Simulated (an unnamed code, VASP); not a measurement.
# One calculation of TePt, two programs

The input INCAR:

```
  PREC = Accurate
  ENCUT = 520
  EDIFF = 1E-7
  ISMEAR = -1
  SIGMA = 0.05
  LREAL = False
  LASPH = True
  NELM = 100
  ALGO = Normal
  ISIF = 2
  LWAVE = False
  LCHARG = False
  GGA = PE
  NBANDS = 24
```

File KPOINTS:

```
regular mesh
0
Gamma
  8 8 8
```

File POSCAR:

```
TePt
1.0
    1.9815661262      1.1440577364      6.6610334788
   -1.9815661262      1.1440577364      6.6610334788
    0.0000000000     -2.2881154728      6.6610334788
Pt Te
2 2
Direct
    0.1296666667      0.1296666667      0.1296666667
    0.8703333333      0.8703333333      0.8703333333
    0.4020000000      0.4020000000      0.4020000000
    0.5980000000      0.5980000000      0.5980000000
```

The input input.yaml:

```yaml
crystal:
  lattice:
    - [1.9815661262, 1.1440577364, 6.6610334788]
    - [-1.9815661262, 1.1440577364, 6.6610334788]
    - [0.0, -2.2881154728, 6.6610334788]
  atoms:
    - { symbol: Pt, position: [0.1296666667, 0.1296666667, 0.1296666667] }
    - { symbol: Pt, position: [0.8703333333, 0.8703333333, 0.8703333333] }
    - { symbol: Te, position: [0.402, 0.402, 0.402] }
    - { symbol: Te, position: [0.598, 0.598, 0.598] }
hamiltonian:
  xc: pbe
  pseudopotentials: { kind: paw }
kpoints:
  mp_grid: { grid: [8, 8, 8] }
scf:
  occupations: { method: fermi_dirac, width: 0.05 }
output:
  forces: true
  stress: true
  eigenvalues: true
  write_density: true
  write_potential: true
  elf: true
  volumetric_format: npy
```

Alike in both runs: task single point; functional PBE; k mesh 8 × 8 × 8; occupations fermi-dirac, width 0.05 eV; no spin polarisation.

|  | VASP | unnamed code |
| --- | --- | --- |
| version | VASP 6.6.1 | unnamed code |
| potentials or method | VASP PAW PBE potentials, release 64 (Pt, Te) | unnamed-code PAW |
| plane-wave cutoff (eV) | 520 | 420 |
| valence electrons in the cell | 32 | 68 |

|  | VASP | unnamed code | unnamed code less VASP |
| --- | --- | --- | --- |
| gap on the k mesh at the Fermi level (eV) | none | none | - |
| pressure (GPa) | 4.7 | 5.0 | +0.31 |
| largest component of the traceless stress (GPa) | 0.75 | 0.81 | +0.060 |
| rms of the force components (eV/Å) | 0.153 | 0.164 | +0.0105 |

Atom by atom the forces differ by 0.011 eV/Å (rms over components). A gap of «none» marks a metal or a gap that the smearing closes. The two sets of potentials don't hold the same shells in valence.

The runs have no spin-orbit coupling, so splittings on Pt, Te are missing.

Time and hardware:

- unnamed code: 15 s of wall time on 1 thread of an Intel Xeon at 2.3 GHz, started by `dft run input.yaml --threads 1 --pin off --max-ram 3584MiB --backend cpu --events-out ev --progress --plain --runs-dir out`.

Each time is that of a single run on a host shared with other jobs, which can slow it. A run may also have computed things that aren't shown. The unnamed code was a development build. These times show the scale of the cost.
